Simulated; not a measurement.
**Ba$_{2}$NaOsO$_{6}$: input and output**

The input, for the program (plane waves, PAW):

```yaml
crystal:
  lattice:
    - [0.0, 4.140559, 4.140559]
    - [4.140559, 0.0, 4.140559]
    - [4.140559, 4.140559, 0.0]
  atoms:
    - { symbol: Ba, position: [0.25, 0.25, 0.25] }
    - { symbol: Ba, position: [0.75, 0.75, 0.75] }
    - { symbol: O, position: [0.7744, 0.2256, 0.2256] }
    - { symbol: O, position: [0.2256, 0.7744, 0.2256] }
    - { symbol: O, position: [0.2256, 0.7744, 0.7744] }
    - { symbol: O, position: [0.7744, 0.2256, 0.7744] }
    - { symbol: O, position: [0.2256, 0.2256, 0.7744] }
    - { symbol: O, position: [0.7744, 0.7744, 0.2256] }
    - { symbol: Na, position: [0.5, 0.5, 0.5] }
    - { symbol: Os, position: [0.0, 0.0, 0.0] }
  symmetry: { tolerance: 0.0003 }
kpoints:
  mp_grid: { grid: [7, 7, 7], shift: [0, 0, 0] }
  band_path:
    path:
      - [0.0, 0.0, 0.0]
      - [0.5, 0.0, 0.5]
      - [0.625, 0.25, 0.625]
      - [0.375, 0.375, 0.75]
      - [0.0, 0.0, 0.0]
      - [0.5, 0.5, 0.5]
      - [0.5, 0.25, 0.75]
      - [0.5, 0.0, 0.5]
    npoints: 8
magnetization:
  spin_polarized: false
scf:
  occupations: { method: fermi_dirac }
  lower_state_search: "off"
  max_iter: 200
hamiltonian:
  pseudopotentials: { kind: paw }
  xc: pbe
basis:
  ecutwfc: 420
  fft_grid_basis: typed
output:
  forces: true
  stress: true
  eigenvalues: true
  bader: true
  populations: true
  elf: true
  write_potential: true
  volumetric_format: npy
  dos:
    e_range: [-12, 8]
    de: 0.05
    projected: { site_lists: { Ba: [Ba], Na: [Na], O: [O], Os: [Os] } }
checkpoint:
  read: saved_state
```

The saved state is an earlier solution for the same cell, perhaps on another mesh. 

Excerpt of what it printed:

```
Pseudopotentials: kind: paw
Pseudopotential: Ba, paw, valence charge 10, recommended cutoff 420 eV (normal), Ba.paw
Pseudopotential: O, paw, valence charge 6, recommended cutoff 420 eV (normal), O.paw
Pseudopotential: Na, paw, valence charge 9, recommended cutoff 420 eV (normal), Na.paw
Pseudopotential: Os, paw, valence charge 16, recommended cutoff 420 eV (normal), Os.paw
Functional definition: PBE
  exchange = pbe_x(kappa = kappa, mu = beta*pi^2/3)
  correlation = pbe_c(beta = beta)
Crystal: 10 atoms, lattice volume = 141.973 Å³
Basis set: ecut = 420 eV, 2733 PW (Γ), exchange–correlation on 80×80×80 points (8 copies of the dense FFT grid, shifted against one another)
Bands: 51, of which v1, the nominal top of the filled ones, is band 41 counted from 1 (40 counted from 0)
Symmetry: 48 space group operations
Space group: Fm-3m (ITA 225), of the structure as read, at distance tolerance 1.6e-3 Å
k-points: 20 of 343
Initial density: read from a saved state, or passed on in memory by an earlier SCF of this step, an earlier step, the calling program or the single point that the run made first
Functional: x = pbe(κ = 0.804, μ = 0.2195), c = pbe(β = 0.0667)
SCF iter   1: F=—  Δρ=5.48e-4  dr2=3.87e-4
SCF iter   2: F=—  Δρ=2.58e-4  dr2=1.11e-4
SCF iter   3: F=—  Δρ=6.32e-5  dr2=1.46e-5
SCF iter   4: F=—  Δρ=2.36e-5  dr2=1.15e-6
SCF iter   5: F=—  Δρ=6.96e-6  dr2=1.70e-7
SCF iter   6: F=-28179.9151 eV  Δρ=4.12e-6  dr2=3.38e-8
Free energy (F): -28179.9151 eV
Harris-Foulkes:  -28179.9151 eV  (|F-HF|=2.08e-8)
Internal energy: -28179.7591 eV  (E = F + TS)
E sigma→0 (E₀):  -28179.8371 eV
Entropy (-TS):   -0.1561 eV (-15.609 meV/atom)
Fermi energy:    10.4596 eV
--- Per-component energies (eV) ---
  E_band       = -475.6184
  E_kinetic    = 2067.0347
  E_local      = -5763.8263  (includes V_loc(G=0)·N_el)
  E_nonlocal   = 517.8778
  E_hartree    = 2203.7566
  E_xc         = -1086.4406
  E_vxc        = -1172.7583  (∫ρ·V_xc dr)
  E_paw        = -20672.7970  (= ΣΔE_a)
  E_vpaw       = -531.4721  (= ΣTr[D̂ρ^β])
  E_aug_tail   = 0.0144  (compensation charges beyond the density's cutoff)
  E_ewald      = -5445.3786
  E_smearing   = -0.1561  (= −TS)
--- Forces (eV/Å), atoms counted from 1 ---
  atom   1  Ba     0.0000     0.0000     0.0000
  atom   2  Ba     0.0000     0.0000     0.0000
  atom   3  O      0.8236     0.0000     0.0000
  atom   4  O      0.0000     0.8236     0.0000
  atom   5  O     -0.8236     0.0000     0.0000
  atom   6  O      0.0000    -0.8236     0.0000
  atom   7  O      0.0000     0.0000     0.8236
  atom   8  O      0.0000     0.0000    -0.8236
  atom   9  Na     0.0000     0.0000     0.0000
  atom  10  Os     0.0000     0.0000     0.0000
--- Stress (GPa, compression-positive) ---
        4.9805       0.0000       0.0000
        0.0000       4.9805       0.0000
        0.0000       0.0000       4.9805
  P = ⅓ Tr σ = 4.9805 GPa (49.805 kbar)
--- Löwdin populations: 10 sites ---
  site symbol       q [e]
     0     Ba      8.2271
     1     Ba      8.2271
     2      O      6.8982
     3      O      6.8982
     4      O      6.8982
     5      O      6.8982
     6      O      6.8982
     7      O      6.8982
     8     Na      8.3308
     9     Os     14.0493
  spilling = 0.0096 (of n_electrons = 81.0000)
--- Bader charges: 10 sites ---
  site symbol  charge [e]  shift [e]
     0     Ba      1.5777     0.0000
     1     Ba      1.5778     0.0000
     2      O     -1.1105     0.0017
     3      O     -1.1105     0.0017
     4      O     -1.1105     0.0017
     5      O     -1.1105     0.0017
     6      O     -1.1105     0.0017
     7      O     -1.1105     0.0017
     8     Na      0.8607     0.0007
     9     Os      2.6468     0.0106
```

Origin: a database entry at a rescaled volume. Caveats: many states at the Fermi level without spin polarisation, so a magnetic state may lie lower.

Run time: the run behind this (10 atoms in its input) needed 82 s of wall time on one thread (processor not recorded). The program was a development build.
